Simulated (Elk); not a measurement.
An Elk run on Al with settings drawn from a wide range, so not all are converged; totals and levels move with the basis, and no second program has checked them. Computed with DFT, AM05, all-electron APW+lo, Dirac cores, scalar-relativistic bands (Elk 11.2.3 with local patches). Elk's input is in atomic units.

Command: `OMP_NUM_THREADS=1 elk` The run took about 6.2 s on 1 thread of a shared machine.

```
tasks
  0
  110
  115

xctype
  30

rgkmax
  6

gmaxvr
  14

lmaxapw
  12

lmaxo
  8

lmaxi
  3

nrmtscf
  1.5

nempty
  4

epspot
  1e-06

epsengy
  0.0001

maxscl
  60

swidth
  0.002

stype
  3

lradstp
  4

mixtype
  3

hmaxvr
  6

tforce
  .true.

sppath
  './'

avec
  0.00000000000 3.82632690577 3.82632690577
  3.82632690577 0.00000000000 3.82632690577
  3.82632690577 3.82632690577 0.00000000000

atoms
  1
  'Al.in'
  1
  0.000000000000 0.000000000000 0.000000000000   0.000 0.000 0.000

ngridk
  9 9 9
```

Muffin-tin radii in the species files: Al 2.09 bohr.

The geometry is COD entry 9012002, unchecked; take it as a test cell.

Q: What does the run give?

A: It converged; total energy -242.0158 Ha, charge error 0.0010 e; sphere charges Al 11.01 e; gap none; Al core levels 1s 1500.0, 2s 102.9 eV below the Fermi level; 14 SCF iterations.
